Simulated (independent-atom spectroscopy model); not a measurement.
**MnZnTe₂: neutron scattering length density**

Material: MnZnTe₂, density 5.143 g/cm³ (from a DFT-relaxed cell). Calculated from tabulated bound coherent scattering lengths (real part) and cross sections, with absorption scaled as 1/v; nuclear scattering only.

Input settings:

```yaml
task: "neutron"
elements: ["Mn", "Zn", "Te"]
counts: [1, 1, 2]
density: 5.143   # g/cm^3
wavelength: 1.54   # A
hydrogen: "none present"
```

Wavelength 1.54 Å.

* Scattering length density: 1.10 × 10⁻⁶ Å⁻²
* Critical q: 0.00742 Å⁻¹
* Absorption coefficient: 0.168 cm⁻¹
* Incoherent coefficient: 0.00542 cm⁻¹
* N × coherent cross section (no crystal structure): 0.118 cm⁻¹
* 1/e length, absorption and incoherent: 57.6 mm
* X-ray scattering length density at Cu Kα (rₑNΣf₁, Henke): 36.4 × 10⁻⁶ Å⁻²
